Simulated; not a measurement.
# ⁸⁷Sr NMR of the central transition in BaSr₂P₂O₈

Cell: a Materials Project structure (computed, not necessarily an observed phase), atoms as given.

```cif
data_BaSr2P2O8
_symmetry_space_group_name_H-M 'R-3m:H'
_symmetry_Int_Tables_number 166
_cell_length_a 5.5352
_cell_length_b 5.5352
_cell_length_c 20.4239
_cell_angle_alpha 90.000
_cell_angle_beta 90.000
_cell_angle_gamma 120.000
loop_
_atom_site_label
_atom_site_type_symbol
_atom_site_symmetry_multiplicity
_atom_site_Wyckoff_symbol
_atom_site_fract_x
_atom_site_fract_y
_atom_site_fract_z
Ba Ba 3 a 0.0000 0.0000 0.0000
Sr Sr 6 c 0.0000 0.0000 0.7907
P P 6 c 0.0000 0.0000 0.5900
O6 O 6 c 0.0000 0.0000 0.6661
O8 O 18 h 0.1533 0.8467 0.5639
```

One atom of each set is listed; the run and its k-mesh use a cell of 13 atoms with edges of 7.52, 7.52, 7.52 Å.

Computed with an electronic-structure code: DFT, r2SCAN, plane waves and PAW, scalar-relativistic, 500 eV cutoff, Γ-centred 5×5×5 k-points, Fermi–Dirac smearing 0.02 eV.

⁸⁷Sr has I = 9/2 and Q = 305.0 mb (Pyykkö 2018); at 16.4 T its Larmor frequency is ν₀ = 30.4 MHz. Only the quadrupole interaction is simulated: positions count from each site's isotropic chemical shift, and J coupling is left out, as are shift anisotropy and dipolar coupling, which fast spinning averages.

Simulated pattern of one Sr site (fast magic-angle spinning, Gaussian broadening 0.8 kHz):

offset (kHz), height and a bar:
```
   -17.98          0 
   -17.27          4 #
   -16.56          6 ##
   -15.85          6 ##
   -15.14          6 ##
   -14.43          7 ##
   -13.72          7 ##
   -13.01          7 ##
   -12.30          7 ##
   -11.59         14 ####
   -10.88         71 #####################
   -10.17         76 #######################
    -9.46         54 ################
    -8.76         47 ##############
    -8.05         44 #############
    -7.34         43 #############
    -6.63         43 #############
    -5.92         45 #############
    -5.21         48 ##############
    -4.50         53 ################
    -3.79         66 ####################
    -3.08        100 ##############################
    -2.37         79 ########################
    -1.66          6 ##
```

Task: Which |C_Q| and η does the pattern imply?

Result: The pattern spans 14.9 kHz before broadening and its centre of gravity is at -6.95 kHz, which fixes P_Q; the places of the horns and steps fix η. That gives P_Q = 12.3 MHz, |C_Q| = 12.3 MHz and η = 0.00. The sign of C_Q can't be read from the pattern.

An axis of threefold or higher order runs through Sr, so V_zz lies along it and η is zero.

At this cell the principal stresses reach 5 GPa in size with r2SCAN, which can matter for small gradients. The largest force is 0.5 eV/Å, so the atoms aren't at the calculated equilibrium and relaxing them would move these values. Without spin–orbit coupling (the program notes it for Sr) the gradients can shift by some per cent, and by up to a factor of two, as the program warns.

Hardware: 1 thread of Intel Xeon Platinum 8375C CPU @ 2.90GHz (Ice Lake) (x86_64; 16 cores open to the job, memory cap 2.5 GiB, no GPU), a shared host with a load of 0.9 a core. Wall time 69 s, CPU time 69 s, peak memory 1.6 GiB.
